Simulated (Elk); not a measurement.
# TaN: equation of state with LDA

Crystal: TaN.

```
Ta N
1.0
     2.93800    0.00000    0.00000
    -1.46900    2.54438    0.00000
     0.00000    0.00000    2.88300
Ta N
1 1
Direct
  0.00000 0.00000 0.50000
  0.66667 0.33333 0.00000
```

```json
{
 "Program": "Elk 11.2.3 (patched build)",
 "Task": "equation of state",
 "Functional": "LDA",
 "Potentials or basis": "APW+lo converged",
 "rgkmax": "10",
 "k mesh": "10 × 10 × 9",
 "Occupations": "fermi-dirac, width 0.05 eV",
 "Spin": "no spin polarisation"
}
```

```yaml
Equilibrium_volume: 10.43 Å³/atom
Bulk_modulus_at_fixed_shape_and_positions: 378 GPa
Pressure_derivative_of_the_bulk_modulus: 4.3
```

Energy against volume, from the lowest point:
```csv
volume (Å³/atom),energy (meV/atom)
10.129,9.92
10.345,0.00
10.560,1.05
10.776,11.97
10.991,31.69
11.207,59.32
11.422,94.04
```

All runs of the series together: 32 min on 2 threads of Arm Neoverse V2, with other jobs on the host.

Caveat: the cell was scaled at fixed shape and fractional positions, which overstates the stiffness of a crystal with free parameters, most of all of layers and chains. The run has no spin-orbit coupling, so splittings on Ta are missing.
